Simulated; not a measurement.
The system is Cs2InAgCl6.

```
CELL_PARAMETERS angstrom
0.00000 5.23450 5.23450
5.23450 0.00000 5.23450
5.23450 5.23450 0.00000
ATOMIC_POSITIONS crystal
Cs 0.75000 0.75000 0.75000
Cs 0.25000 0.25000 0.25000
In 0.00000 0.00000 0.00000
Ag 0.50000 0.50000 0.50000
Cl 0.76021 0.76021 0.23979
Cl 0.23979 0.23979 0.76021
Cl 0.76021 0.23979 0.76021
Cl 0.23979 0.76021 0.76021
Cl 0.23979 0.76021 0.23979
Cl 0.76021 0.23979 0.23979
```

| Property | Result |
| --- | --- |
| Program | unnamed code |
| Task | relaxation of cell and atoms |
| Functional | PBEsol |
| Dispersion | D4 |
| Potentials or basis | built-in PAW |
| Cutoff | 420 eV (not typed: the program's choice for these potentials) |
| k mesh | 4 × 4 × 4 |
| Occupations | fermi-dirac, width 0.05 eV |
| Spin | no spin polarisation |

At the start: volume 28.69 Å³/atom.

How do energy, volume and symmetry change on relaxing?

It ends after 5 steps and the volume is 27.41 Å³/atom (-4.5 %); space group Fm-3m (No. 225, to 0.05 Å).

Step by step:
```tsv
step	energy change (eV)	largest force (eV/Å)	volume (Å³)
1	0.0000	0.3234	286.85
2	-0.0872	0.0804	276.53
3	-0.0916	0.0143	274.19
4	-0.0917	0.0014	274.08
5	-0.0907	0.0015	274.08
```

Final structure:
```
Cs In Ag Cl
1.0
     0.00000    5.15562    5.15562
     5.15562    0.00000    5.15562
     5.15562    5.15562    0.00000
Cs In Ag Cl
2 1 1 6
Cartesian
  7.7334 7.7334 7.7334
  2.5778 2.5778 2.5778
  0.0000 0.0000 0.0000
  5.1556 5.1556 5.1556
  5.1556 5.1556 7.7902
  5.1556 5.1556 2.5210
  5.1556 7.7902 5.1556
  7.7902 5.1556 5.1556
  5.1556 2.5210 5.1556
  2.5210 5.1556 5.1556
```

Caveat: the plane-wave basis is chosen anew once the cell has moved, so the energies of steps on either side of that aren't comparable; the PAW data sets come from PBE, with cores solved anew for the run's functional, which leaves a small shift of forces and pressure.

The PBEsol+D4 cell relaxation behind this (10 atoms in its input) took 31 s of wall time on 4 threads of AMD EPYC 7571, with a peak memory of 0.89 GiB. The command was `dft run input.yaml --threads 4 --pin off --max-ram 11264MiB --backend cpu --events-out ev --progress --plain --runs-dir out`. The host was shared, so the time is rough. The program was a development build.
